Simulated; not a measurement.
## ScPt: enthalpy under pressure, worked through

Theory: DFT PBE, scalar-relativistic, plane waves, PAW. Run with 420 eV cutoff, 14×14×14 k-mesh, Gaussian smearing of 0.10 eV, no spin polarisation.

Starting point, cell and atoms relaxed:

```
CELL_PARAMETERS angstrom
3.30341 0.00000 0.00000
0.00000 3.30341 0.00000
0.00000 0.00000 3.30341
ATOMIC_POSITIONS crystal
Sc 0.50000 0.50000 0.50000
Pt 0.00000 0.00000 0.00000
```

Cell and atoms were relaxed at each target pressure within the start's symmetry (Pm-3m), at zero temperature; other phases can be more stable under pressure. H = E + PV with P the target; E is the free energy at the smearing used, whose derivative the pressure is, per atom and counted from zero pressure.

Spin–orbit coupling is left out, which can shift energies with elements as heavy as these.

| P (GPa) | V (Å³/atom) | E − E0 (meV) | H − H0 (meV) |
| --- | --- | --- | --- |
| 0 | 18.024 | 0.0 | 0.0 |
| 1 | 17.895 | 0.4 | 112.1 |
| 4 | 17.532 | 6.1 | 443.8 |
| 12 | 16.738 | 45.1 | 1298.7 |
| 25 | 15.744 | 157.8 | 2614.4 |
| 50 | 14.411 | 462.2 | 4959.7 |
| 90 | 13.002 | 1065.5 | 8369.2 |

**Question.** Thermodynamics gives dH/dP = V along a relaxed path. Integrate V over P by the trapezoid rule and compare with the computed enthalpies.

**Answer.** With 1 eV/Å³ = 160.22 GPa, each step adds the mean volume times ΔP / 160.22:
| P (GPa) | ∫V dP (meV) | H − H0 (meV) | difference (meV) |
| --- | --- | --- | --- |
| 1 | 112.1 | 112.1 | 0.0 |
| 4 | 443.8 | 443.8 | 0.0 |
| 12 | 1299.3 | 1298.7 | 0.7 |
| 25 | 2617.1 | 2614.4 | 2.7 |
| 50 | 4969.8 | 4959.7 | 10.1 |
| 90 | 8391.9 | 8369.2 | 22.6 |

V(P) curves upward, so the trapezoid rule runs high; integrating a smooth curve through the same points puts that excess at about 22.3 meV at 90 GPa, against the 22.6 meV found.

**Question.** At 90 GPa, how much of the enthalpy change is stored energy and how much is the PV term?

**Answer.** E rises by 1065 meV/atom and PV is 90 × 13.002 / 160.22 = 7304 meV/atom, so PV makes 87 % of ΔH. So between rival structures at high pressure a small difference in volume can outweigh the difference in energy: 1 % of this volume is worth 73.0 meV/atom at this pressure.

**Question.** What bulk modulus do the lowest pressures give?

**Answer.** From the pressures that the runs reached, -1.00 GPa (18.156 Å³) and 1.00 GPa (17.895 Å³), B = −ΔP/Δln V = 2.00 / 0.0145 = 138 GPa, a mean over that range.

Timing: 8 of the runs behind this (inputs of 2 atoms) took 6 to 32 s of wall time each (median 11 s), on one thread of Intel Xeon Platinum 8375C (Ice Lake), where recorded. Of these: PBE cell relaxation, 32 s. Launch command of the longest: `dft run input.yaml --threads 1 --pin off --max-ram 2560MiB --backend cpu --events-out ev --progress --plain --runs-dir out`. Some hosts were shared, and the program was a development build.
